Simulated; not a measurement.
Charge transition levels of the Li interstitial in MoS$_{2}$, term by term

Method: DFT PBE+D3(BJ), scalar-relativistic, plane waves, PAW. (420 eV cutoff, 3×3×2 k-mesh, shifted by half a step, Gaussian smearing of 0.01 eV, collinear spin in charge 0 alone)

Host crystal, relaxed:

```cif
data_structure
_symmetry_space_group_name_H-M 'P 1'
_symmetry_Int_Tables_number 1
_cell_length_a 3.1493
_cell_length_b 3.1493
_cell_length_c 12.0936
_cell_angle_alpha 90.000
_cell_angle_beta 90.000
_cell_angle_gamma 120.000
_cell_volume 103.88
loop_
_atom_site_label
_atom_site_type_symbol
_atom_site_fract_x
_atom_site_fract_y
_atom_site_fract_z
_atom_site_occupancy
Mo1 Mo 0.66667 0.33333 0.24981 1
Mo2 Mo 0.33333 0.66667 0.75019 1
S1 S 0.33333 0.66667 0.37930 1
S2 S 0.66667 0.33333 0.87967 1
S3 S 0.33333 0.66667 0.12033 1
S4 S 0.66667 0.33333 0.62070 1
```

The Li interstitial was set at (0.000, 0.000, 0.500) of the host cell, in a supercell of 24 sites (416 Å³), relaxed at fixed cell in each charge q. The host's Kohn–Sham gap is 0.77 eV and its static dielectric constant 12.9 (mean). For each charge: the supercell's free energy over the neutral one with q electrons exchanged at the valence band top, F(q) − F(0) + qE_v; the image-charge term; and the term that aligns the potential far from the defect with the host's.

```
 q F(q) − F(0) + qE_v (eV) image charge (eV) alignment (eV)
+1                   -1.070              0.084           0.057
 0                    0.000              0.000           0.000
```

Task: Add the terms and find the levels between neighbouring charges, ε(q/q′) = [A(q′) − A(q)]/(q − q′), with and without the two corrections.

Result: A(q): -0.930 eV for +1, 0.000 eV for 0.
```tsv
level	corrected (eV over E_v)	uncorrected (eV)
(+1/0)	0.93	1.07
```

As a check, a point charge in a simple cubic cell of this volume has q²αe²/(2εL) = 0.212 q² eV (e² = 14.40 eV Å, α = 2.837, L = 7.46 Å); the shape of the real cell and the anisotropy of ε can change it somewhat. The term grows as q², so it pushes donor levels down and acceptor levels up. The program doubts the alignment for q = +1, so levels beside it are uncertain by about that term.

Task: Which of these charges is lowest with the Fermi level at the valence band top, at mid-gap and at the conduction band bottom?

Result: The line A(q) + qE_F that lies lowest gives the charge: +1 at E_F = 0.00 eV, +1 at E_F = 0.39 eV, +1 at E_F = 0.77 eV. (+1/0) falls outside this Kohn–Sham gap, so the change of charge isn't reached within it; the real gap is usually wider and may hold a localised level, while a level that comes from a carrier in the host's bands only marks the band edge and moves with it. In charge 0 the cell has partly filled levels, from a carrier spread over the host's bands, a defect level that the small cell broadens into a band, or a degenerate defect level that the symmetric start can't split, so the levels beside it are doubtful. In charge 0 the extra carrier may sit in the host's bands, sampled away from their edge; a term of -0.16 eV would put the level beside it at that edge (it also undoes corrections that don't apply to a spread carrier) and isn't included above. Charges beyond those computed could lie lower near the band edges.

Task: The neutral defect forms at -0.77 eV with atoms taken from and returned to the elements. What are the formation energies at those three Fermi levels, and what share of sites would hold the defect at 1200 K with E_F at mid-gap, if the host still stood at that temperature?

Result: E_f = E_f(0) + A(q) + qE_F = -1.70, -1.31, -0.93 eV. With E_f this low the dilute formula fails: the defect would form in large numbers and pin the Fermi level, or these chemical potentials lie outside the host's range of stability. This is the Li-rich limit; a poorer supply of Li, or a competing compound of it, raises E_f. The small cell and the narrow Kohn–Sham gap leave errors of tenths of an eV or more.

Wall times, where recorded: PBE+D3(BJ) single point (24 atoms), 2.7 s on 4 threads of AMD EPYC 7B13 (Zen 3); PBE+D3(BJ) relaxation (2 runs, 25 atoms), 34 to 95 s each on 4 threads of Intel Xeon at 2.5 GHz (Skylake/Cascade Lake). Launch command: `dft run input.yaml --threads 4 --pin off --max-ram 10240MiB --backend cpu --events-out ev --progress --plain --runs-dir out`. This isn't a like-for-like benchmark. The machines were shared, and the program was a development build.
